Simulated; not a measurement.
# MnPt3 (Pm-3m): reference runs, part 2 of 2

### Step 6. Single point, PBE, collinear spin, ferromagnetic start, 14.53 Å³/atom (volume scaled by 0.98)

File input.yaml:

```yaml
crystal:
  lattice:
    - [3.8738247147, 0.0, 0.0]
    - [0.0, 3.8738247147, 0.0]
    - [0.0, 0.0, 3.8738247147]
  atoms:
    - { symbol: Pt, position: [0.5, 0.5, 0.0] }
    - { symbol: Pt, position: [0.5, 0.0, 0.5] }
    - { symbol: Pt, position: [0.0, 0.5, 0.5] }
    - { symbol: Mn, position: [0.0, 0.0, 0.0], spin: 4.0 }
hamiltonian:
  xc: pbe
  pseudopotentials: { kind: paw }
magnetization:
  spin_polarized: true
kpoints:
  mp_grid: { grid: [7, 7, 7] }
scf:
  occupations: { method: fermi_dirac, width: 0.05 }
output:
  forces: true
  stress: true
  eigenvalues: true
```

Potentials or basis: built-in PAW.

Started as:

```
$ dft run input.yaml --threads 2 --pin off --max-ram 5120MiB --backend cpu --events-out ev --progress --plain --runs-dir out
```

Run time: 4.9 s. Hardware: 2 threads of Arm Neoverse V1, shared host; peak memory 0.45 GiB.

The run converged. Its results:

| Property | Result |
| --- | --- |
| Free energy | -41469.2282 eV |
| Pressure | 9.9 GPa |
| Band gap on the k mesh | none (metal or under the smearing width) |
| Net moment | 4.22 μB per cell |
| Absolute moment | 4.45 μB per cell |
| Site moments | Pt +0.16; Mn +3.73 μB |

### Step 7. Single point, PBE, collinear spin, ferromagnetic start, 14.83 Å³/atom

input.yaml, as its differences from that of step 6:

```diff
@@ -2,5 +2,5 @@
   lattice:
-    - [3.8738247147, 0.0, 0.0]
-    - [0.0, 3.8738247147, 0.0]
-    - [0.0, 0.0, 3.8738247147]
+    - [3.9, 0.0, 0.0]
+    - [0.0, 3.9, 0.0]
+    - [0.0, 0.0, 3.9]
   atoms:
```

Potentials or basis: built-in PAW.

Started as:

```
$ dft run input.yaml --threads 2 --pin off --max-ram 5120MiB --backend cpu --events-out ev --progress --plain --runs-dir out
```

Log:

```text
Warning: RAYON_NUM_THREADS=2 ignored (pool sized by the plan → 2); use --threads N
Engine: dft, aarch64-unknown-linux-gnu
[... 80 lines left out ...]
  k-point 1 ↑: bands = ["-77.0389", "-77.0060", "-77.0044", "-59.5558", "-31.4367", "-31.4367", "-31.4300", "-31.2065", "-31.2065", "-31.2044", "-31.1237", "-31.1131", "-31.1131", "-28.2945", "-28.2936", "-28.2936", "11.9619", "14.6468", "15.1708", "15.3012", "15.3918", "15.4515", "15.4515", "17.9604", "18.2169", "18.2169", "19.6913", "19.8994", "20.4927", "20.4927", "20.8094", "20.9484", "21.2549", "21.3354", "21.3718", "21.3718", "22.0201", "22.0807", "24.5152", "24.5152", "29.6977", "30.0248", "32.3092", "32.5132"]
  k-point 2 ↑: bands = ["-77.0347", "-77.0103", "-77.0044", "-59.5558", "-31.4131", "-31.4131", "-31.3852", "-31.2158", "-31.2158", "-31.2059", "-31.1709", "-31.1271", "-31.1271", "-28.2977", "-28.2948", "-28.2948", "12.7091", "15.0433", "15.3447", "15.6574", "15.8623", "15.9118", "15.9118", "17.5777", "18.4923", "18.4923", "19.1567", "19.1567", "19.2664", "20.0475", "20.0950", "20.2422", "20.4430", "20.6406", "20.6406", "20.9660", "21.2494", "22.0216", "26.4017", "26.4017", "29.3532", "29.4648", "31.7005", "31.7005"]
  k-point 19 ↓: bands = ["-76.9105", "-76.9087", "-76.9087", "-55.4513", "-31.4475", "-31.2389", "-31.2378", "-31.2378", "-31.0382", "-31.0382", "-30.9609", "-30.9609", "-30.9597", "-24.2739", "-24.2733", "-24.2733", "14.7799", "14.9877", "14.9877", "15.1019", "17.6487", "17.6487", "17.8473", "18.3446", "18.7243", "18.7243", "19.3611", "19.3611", "20.2122", "20.3636", "20.3636", "21.0756", "21.7287", "22.3656", "22.3656", "23.3687", "23.3687", "23.8503", "23.9423", "23.9423", "27.5038", "27.5038", "28.1656", "30.1068"]
```

It took 4.9 s on 2 threads of Arm Neoverse V1, shared host; peak memory 0.45 GiB.

Results:

| Item | Value |
| --- | --- |
| Free energy | -41469.2823 eV |
| Pressure | 4.8 GPa |
| Band gap on the k mesh | none (metal or under the smearing width) |
| Net moment | 4.23 μB per cell |
| Absolute moment | 4.47 μB per cell |
| Site moments | Pt +0.16; Mn +3.76 μB |

### Step 8. Single point, PBE, collinear spin, ferromagnetic start, 15.13 Å³/atom (volume scaled by 1.02)

input.yaml, as its differences from that of step 7:

```diff
@@ -2,5 +2,5 @@
   lattice:
-    - [3.9, 0.0, 0.0]
-    - [0.0, 3.9, 0.0]
-    - [0.0, 0.0, 3.9]
+    - [3.9258285673, 0.0, 0.0]
+    - [0.0, 3.9258285673, 0.0]
+    - [0.0, 0.0, 3.9258285673]
   atoms:
```

Started as:

```
$ dft run input.yaml --threads 2 --pin off --max-ram 5120MiB --backend cpu --events-out ev --progress --plain --runs-dir out
```

Wall time 4.7 s (2 threads of Arm Neoverse V1, shared host); peak memory 0.45 GiB.

It converged, with:

| Quantity | Value |
| --- | --- |
| Free energy | -41469.3001 eV |
| Pressure | 0.2 GPa |
| Band gap on the k mesh | none (metal or under the smearing width) |
| Net moment | 4.24 μB per cell |
| Absolute moment | 4.49 μB per cell |
| Site moments | Pt +0.15; Mn +3.79 μB |

### Step 9. Single point, PBE, collinear spin, ferromagnetic start, 15.42 Å³/atom (volume scaled by 1.04)

input.yaml, as its differences from that of step 8:

```diff
@@ -2,5 +2,5 @@
   lattice:
-    - [3.9258285673, 0.0, 0.0]
-    - [0.0, 3.9258285673, 0.0]
-    - [0.0, 0.0, 3.9258285673]
+    - [3.9513216749, 0.0, 0.0]
+    - [0.0, 3.9513216749, 0.0]
+    - [0.0, 0.0, 3.9513216749]
   atoms:
```

Potentials or basis: built-in PAW.

Started as:

```
$ dft run input.yaml --threads 2 --pin off --max-ram 5120MiB --backend cpu --events-out ev --progress --plain --runs-dir out
```

Wall time 5.2 s (2 threads of Arm Neoverse V1, shared host); peak memory 0.45 GiB.

The run converged. Its results:

| Item | Value |
| --- | --- |
| Free energy | -41469.2860 eV |
| Pressure | -3.9 GPa |
| Band gap on the k mesh | none (metal or under the smearing width) |
| Net moment | 4.24 μB per cell |
| Absolute moment | 4.51 μB per cell |
| Site moments | Pt +0.14; Mn +3.83 μB |

### Step 10. Single point, PBE, collinear spin, ferromagnetic start, 15.72 Å³/atom (volume scaled by 1.06)

input.yaml, as its differences from that of step 9:

```diff
@@ -2,5 +2,5 @@
   lattice:
-    - [3.9513216749, 0.0, 0.0]
-    - [0.0, 3.9513216749, 0.0]
-    - [0.0, 0.0, 3.9513216749]
+    - [3.9764900074, 0.0, 0.0]
+    - [0.0, 3.9764900074, 0.0]
+    - [0.0, 0.0, 3.9764900074]
   atoms:
```

Started as:

```
$ dft run input.yaml --threads 2 --pin off --max-ram 5120MiB --backend cpu --events-out ev --progress --plain --runs-dir out
```

Run time: 5.2 s. Hardware: 2 threads of Arm Neoverse V1, shared host; peak memory 0.45 GiB.

Results (log left out):

- Free energy: -41469.2436 eV
- Pressure: -7.5 GPa
- Band gap on the k mesh: none (metal or under the smearing width)
- Net moment: 4.24 μB per cell
- Absolute moment: 4.53 μB per cell
- Site moments: Pt +0.13; Mn +3.86 μB

### Step 11. Equation of state, PBE, collinear spin, ferromagnetic start

Potentials or basis: built-in PAW.

This step only gathers the single runs of the series.

Results:

- Equilibrium volume: 15.14 Å³/atom
- Bulk modulus: 219 GPa
- Pressure derivative of the bulk modulus: 5.3

Energy against volume, from the lowest point:
| volume (Å³/atom) | energy (meV/atom) |
| --- | --- |
| 13.940 | 77.01 |
| 14.237 | 41.71 |
| 14.533 | 17.97 |
| 14.830 | 4.46 |
| 15.126 | 0.00 |
| 15.423 | 3.53 |
| 15.720 | 14.12 |

Spin-orbit coupling is left out, which matters for the levels of Pt. Zero-point motion and thermal expansion aren't in these numbers.

### Step 12. Overview

```tsv
task	cell	gap on the mesh (eV)	pressure (GPa)	moment (μB)
single point	as given	none	4.8	4.23
single point	atoms moved at random, drawn with an rms of 0.05 Å	none	5.2	4.23
equation of state	as given	-	-	-
```

Alike in all rows: level PBE; potentials or basis built-in PAW; spin collinear, ferromagnetic start; k mesh 7 × 7 × 7; cutoff (eV) 420; smearing fermi-dirac 0.05 eV.

Absolute energies hang on the potentials; compare differences alone.
